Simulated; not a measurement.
## Telling polymorphs of H4NF apart by H-2

Level of theory: DFT, r2SCAN, plane waves and PAW, scalar-relativistic, 500 eV cutoff. Q(H-2) = 2.858 mb, I = 1. The cells come from the COD and the Materials Project (computed, not necessarily observed phases), with the atoms as given or relaxed (PBE, cell held). Forces reach 0.4 eV/Å in them. Spin–orbit coupling is left out.

Task: Rank the structures by their largest H-2 |C_Q|, smallest first.
A. R3c, 48 atoms in the cell run; H sites: (1) 1 N at 1.03 Å; also 1 F at 1.80 Å. (2) 1 N at 1.04 Å; also 1 F at 1.64 Å. (3) 1 N at 1.04 Å; also 1 F at 1.72 Å. (4) 1 N at 1.04 Å; also 1 F at 1.72 Å. (5) 1 N at 1.04 Å; also 1 F at 1.68 Å. (6) 1 N at 1.04 Å; also 1 F at 1.65 Å.
B. P6_3mc, 12 atoms in the cell run; H sites: (1) 1 N at 1.05 Å; also 1 F at 1.64 Å. (2) 1 N at 1.05 Å; also 1 F at 1.66 Å.

Result: B (0.154 MHz), A (0.185 MHz).

Run times: of two timed runs behind this (inputs of 12 to 48 atoms), the shorter took 10 s of wall time and the longer 73 s, on one thread of Arm Neoverse V2 or Intel Xeon Platinum 8488C (Sapphire Rapids). The hosts were shared, so the times are rough. The program was a development build.
